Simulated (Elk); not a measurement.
AgCl (Chlorargyrite):

```xyz
2
Lattice="0.0000 2.7350 2.7350 2.7350 0.0000 2.7350 2.7350 2.7350 0.0000" Properties=species:S:1:pos:R:3 pbc="T T T"
Ag    0.0000    0.0000    0.0000
Cl    2.7350    2.7350    2.7350
```

Base run:

| Property | Result |
| --- | --- |
| Program | Elk 11.2.3 (patched build) |
| Functional | TB-mBJ |
| Potentials or basis | APW+lo |
| rgkmax | 8 |
| k mesh | 8 × 8 × 8 |
| Occupations | fermi-dirac, width 0.05 eV |
| Spin | spin-orbit coupling, no magnetisation |

Its results: band gap on the k mesh 2.92 eV, indirect (least direct gap 4.76 eV).

**Question.** The run is repeated on the same cell with these changes: spin from spin-orbit coupling, no magnetisation to no spin polarisation. What comes out?

**Answer.** Band gap on the k mesh 2.97 eV, indirect (least direct gap 4.96 eV).

Spin-orbit coupling splits the band edges, which narrows the gap.

Caveats: this is a model potential without an energy functional, so only levels have meaning; spin-orbit coupling enters by a second variation, which tends to give splittings of heavy p shells too low and no reliable volumes (some runs).

Wall time of the runs with 2 atoms in the input: TB-mBJ band structure, 1.9 min; TB-mBJ band structure with spin-orbit coupling, 12 min. They ran on 4 threads of Arm Neoverse V1. Launch command: `OMP_NUM_THREADS=4 elk`. This isn't a like-for-like benchmark. The hosts were shared with other jobs, which can slow a run.
